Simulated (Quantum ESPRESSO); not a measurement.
# TiSi (P1) in Quantum ESPRESSO: reference runs

Reference runs on TiSi: the cell as given.

Everything below comes from runs of Quantum ESPRESSO 7.5. Logs are shortened: lines on timing, memory, paths and dates and some standing lists are left out, and cuts for length are marked.

## 1. The structure

The typed cell holds 2 atoms: a = 2.790 Å, b = 2.790 Å, c = 3.804 Å, α = 90.00°, β = 90.00°, γ = 98.76°.

The cell comes from a database or a generator and needn't be the stable form of this composition.

## 2. Single point, PBE

Input file pw.in:

```
&CONTROL
  calculation = 'scf'
  prefix = 'pwscf'
  outdir = './tmp'
  pseudo_dir = './pseudo'
  tprnfor = .true.
  tstress = .true.
  disk_io = 'nowf'
/
&SYSTEM
  ibrav = 0
  nat = 2
  ntyp = 2
  ecutwfc = 55
  ecutrho = 440
  nbnd = 14
  occupations = 'smearing'
  smearing = 'fd'
  degauss = 0.00367493
/
&ELECTRONS
  conv_thr = 4d-10
  electron_maxstep = 120
  mixing_beta = 0.5
/
ATOMIC_SPECIES
Ti    47.8670 ti_pbe_v1.4.uspp.F.UPF
Si    28.0850 Si.pbe-n-rrkjus_psl.1.0.0.UPF
CELL_PARAMETERS angstrom
   1.8161780000   -2.1176240000    0.0000000000
   1.8161780000    2.1176240000    0.0000000000
   0.0000000000    0.0000000000    3.8039340000
ATOMIC_POSITIONS crystal
Ti     0.4912952400    0.5556690300    0.9037171600
Si     0.0087047600    0.9443309700    0.5962828400
K_POINTS automatic
10 10 7 0 0 0
```

Potentials or basis: SSSP 1.3 efficiency PBE.

On the command line:

```console
$ OMP_NUM_THREADS=1 pw.x -in pw.in > pw.out
```

pw.out:

```text
This program is part of the open-source Quantum ESPRESSO suite
     for quantum simulation of materials; please cite
[... 6 lines left out ...]
     --------------------
     sticks:   dense  smooth     PW     G-vecs:    dense   smooth      PW
     Sum         957     487    151                30759    10871    1981

     Using Slab Decomposition

     bravais-lattice index     =            0
     lattice parameter (alat)  =       5.2719  a.u.
     unit-cell volume          =     197.4544 (a.u.)^3
     number of atoms/cell      =            2
     number of atomic types    =            2
     number of electrons       =        16.00
     number of Kohn-Sham states=           14
     kinetic-energy cutoff     =      55.0000  Ry
     charge density cutoff     =     440.0000  Ry
     scf convergence threshold =      4.0E-10
     mixing beta               =       0.5000
     number of iterations used =            8  plain     mixing
     Exchange-correlation= PBE
                           (   1   4   3   4   0   0   0)

     celldm(1)=   5.271907  celldm(2)=   0.000000  celldm(3)=   0.000000
     celldm(4)=   0.000000  celldm(5)=   0.000000  celldm(6)=   0.000000

     crystal axes: (cart. coord. in units of alat)
               a(1) = (   0.651013  -0.759067   0.000000 )
               a(2) = (   0.651013   0.759067   0.000000 )
               a(3) = (   0.000000   0.000000   1.363528 )

     reciprocal axes: (cart. coord. in units 2 pi/alat)
               b(1) = (  0.768034 -0.658704  0.000000 )
               b(2) = (  0.768034  0.658704 -0.000000 )
               b(3) = ( -0.000000  0.000000  0.733392 )

     PseudoPot. # 1 for Ti read from file:
     ti_pbe_v1.4.uspp.F.UPF
     Pseudo is Ultrasoft + core correction, Zval = 12.0
     Generated by new atomic code, or converted to UPF format
     Using radial grid of  851 points,  6 beta functions with:
                l(1) =   0
                l(2) =   0
                l(3) =   1
                l(4) =   1
                l(5) =   2
                l(6) =   2
     Q(r) pseudized with  6 coefficients,  rinner =    1.000   1.000   1.000
                                                       1.000   1.000

     PseudoPot. # 2 for Si read from file:
     Si.pbe-n-rrkjus_psl.1.0.0.UPF
     Pseudo is Ultrasoft + core correction, Zval =  4.0
     Generated using "atomic" code by A. Dal Corso  v.5.1
     Using radial grid of 1141 points,  6 beta functions with:
                l(1) =   0
                l(2) =   0
                l(3) =   1
                l(4) =   1
                l(5) =   2
                l(6) =   2
     Q(r) pseudized with 0 coefficients

     atomic species   valence    mass     pseudopotential
     Ti               12.00    47.86700     Ti( 1.00)
     Si                4.00    28.08500     Si( 1.00)

     No symmetry found

   Cartesian axes

     site n.     atom                  positions (alat units)
         1        Ti     tau(   1) = (   0.6815871   0.0488640   1.2322437  )
         2        Si     tau(   2) = (   0.6204385   0.7102027   0.8130484  )

     number of k points=   352  Fermi-Dirac smearing, width (Ry)=  0.0037

     Number of k-points >= 100: set verbosity='high' to print them.

     Dense  grid:    30759 G-vectors     FFT dimensions: (  36,  36,  48)

     Smooth grid:    10871 G-vectors     FFT dimensions: (  25,  25,  36)

     Check: negative core charge=   -0.000002

     Initial potential from superposition of free atoms

     starting charge      14.9994, renormalised to      16.0000

     negative rho (up, down):  1.417E-03 0.000E+00
     Starting wfcs are   14 randomized atomic wfcs

     Self-consistent Calculation

     iteration #  1     ecut=    55.00 Ry     beta= 0.50
     Davidson diagonalization with overlap
     ethr =  1.00E-02,  avg # of iterations =  3.8

     negative rho (up, down):  1.393E-03 0.000E+00

     total energy              =    -130.43556535 Ry
     estimated scf accuracy    <       0.31353039 Ry

     iteration #  2     ecut=    55.00 Ry     beta= 0.50
     Davidson diagonalization with overlap
     ethr =  1.96E-03,  avg # of iterations =  2.0

     negative rho (up, down):  1.028E-03 0.000E+00

     total energy              =    -130.48199134 Ry
     estimated scf accuracy    <       0.16334467 Ry

     iteration #  3     ecut=    55.00 Ry     beta= 0.50
     Davidson diagonalization with overlap
     ethr =  1.02E-03,  avg # of iterations =  1.8

     negative rho (up, down):  9.020E-04 0.000E+00

     total energy              =    -130.51980601 Ry
     estimated scf accuracy    <       0.01875660 Ry

     iteration #  4     ecut=    55.00 Ry     beta= 0.50
     Davidson diagonalization with overlap
     ethr =  1.17E-04,  avg # of iterations =  2.4

     negative rho (up, down):  7.855E-04 0.000E+00

     total energy              =    -130.52269649 Ry
     estimated scf accuracy    <       0.00043898 Ry

     iteration #  5     ecut=    55.00 Ry     beta= 0.50
     Davidson diagonalization with overlap
     ethr =  2.74E-06,  avg # of iterations =  5.2

     negative rho (up, down):  7.410E-04 0.000E+00

     total energy              =    -130.52277149 Ry
     estimated scf accuracy    <       0.00005469 Ry

     iteration #  6     ecut=    55.00 Ry     beta= 0.50
     Davidson diagonalization with overlap
     ethr =  3.42E-07,  avg # of iterations =  1.4

     negative rho (up, down):  7.298E-04 0.000E+00

     total energy              =    -130.52277770 Ry
     estimated scf accuracy    <       0.00000358 Ry

     iteration #  7     ecut=    55.00 Ry     beta= 0.50
     Davidson diagonalization with overlap
     ethr =  2.24E-08,  avg # of iterations =  1.9

     negative rho (up, down):  7.292E-04 0.000E+00

     total energy              =    -130.52277815 Ry
     estimated scf accuracy    <       0.00000013 Ry

     iteration #  8     ecut=    55.00 Ry     beta= 0.50
     Davidson diagonalization with overlap
     ethr =  8.21E-10,  avg # of iterations =  2.5

     negative rho (up, down):  7.292E-04 0.000E+00

     total energy              =    -130.52277818 Ry
     estimated scf accuracy    <       0.00000005 Ry

     iteration #  9     ecut=    55.00 Ry     beta= 0.50
     Davidson diagonalization with overlap
     ethr =  2.87E-10,  avg # of iterations =  2.0

     negative rho (up, down):  7.292E-04 0.000E+00

     total energy              =    -130.52277819 Ry
     estimated scf accuracy    <          1.6E-09 Ry

     iteration # 10     ecut=    55.00 Ry     beta= 0.50
     Davidson diagonalization with overlap
     ethr =  9.81E-12,  avg # of iterations =  2.3

     negative rho (up, down):  7.292E-04 0.000E+00

     End of self-consistent calculation

     Number of k-points >= 100: set verbosity='high' to print the bands.

     the Fermi energy is    13.1637 ev

!    total energy              =    -130.52277820 Ry
     estimated scf accuracy    <          2.4E-11 Ry
     smearing contrib. (-TS)   =      -0.00062503 Ry
     internal energy E=F+TS    =    -130.52215317 Ry

     The total energy is F=E-TS. E is the sum of the following terms:
     one-electron contribution =     -53.16799166 Ry
     hartree contribution      =      33.49876654 Ry
     xc contribution           =     -24.64078636 Ry
     ewald contribution        =     -86.21214169 Ry

     convergence has been achieved in  10 iterations

     negative rho (up, down):  7.292E-04 0.000E+00

     Forces acting on atoms (cartesian axes, Ry/au):

     atom    1 type  1   force =    -0.13619848   -0.07782343    0.32524935
     atom    2 type  2   force =     0.13619848    0.07782343   -0.32524935

     Total force =     0.510673     Total SCF correction =     0.000008

     Computing stress (Cartesian axis) and pressure

     negative rho (up, down):  7.292E-04 0.000E+00
          total   stress  (Ry/bohr**3)                   (kbar)     P=      430.37
   0.00382041  -0.00049504  -0.00147292          562.00      -72.82     -216.67
  -0.00049504   0.00272182  -0.00101682          -72.82      400.39     -149.58
  -0.00147292  -0.00101682   0.00223450         -216.67     -149.58      328.71

=------------------------------------------------------------------------------=
   JOB DONE.
=------------------------------------------------------------------------------=
```

Run time: 35 s. Hardware: 1 thread of AMD EPYC 9R45 (Zen 5), shared host; peak memory 0.24 GiB.

Results:

| Property | Result |
| --- | --- |
| Free energy | -1775.8529 eV |
| Pressure | 43.0 GPa |
| Largest force | 9.284 eV/Å |
| Band gap on the k mesh | none (metal or under the smearing width) |

Forces on the atoms (eV/Å):
```
Ti  -3.502 -2.001  8.362
Si   3.502  2.001 -8.362
```

Levels at points of the mesh, in eV from the Fermi level:
| k point | band 5 | band 6 | band 7 | band 8 | band 9 | band 10 | band 11 | band 12 |
| --- | --- | --- | --- | --- | --- | --- | --- | --- |
| (0.00, 0.00, 0.00) | -11.34 | -3.93 | -2.08 | 0.60 | 0.86 | 1.66 | 2.61 | 5.42 |
| (0.00, -0.50, 0.00) | -7.66 | -5.98 | -1.78 | -1.39 | 0.35 | 1.86 | 2.44 | 4.31 |
| (-0.50, -0.50, 0.00) | -6.61 | -4.33 | -2.82 | -0.94 | 0.32 | 1.87 | 2.37 | 4.12 |
| (0.50, 0.00, 0.00) | -7.70 | -5.86 | -1.76 | -1.32 | 0.60 | 1.79 | 2.26 | 4.20 |

Caveat: the pressure on the cell as given is tens of GPa; forces of over 1 eV/Å show positions far from the minimum, so gaps and moduli don't describe the material at rest.
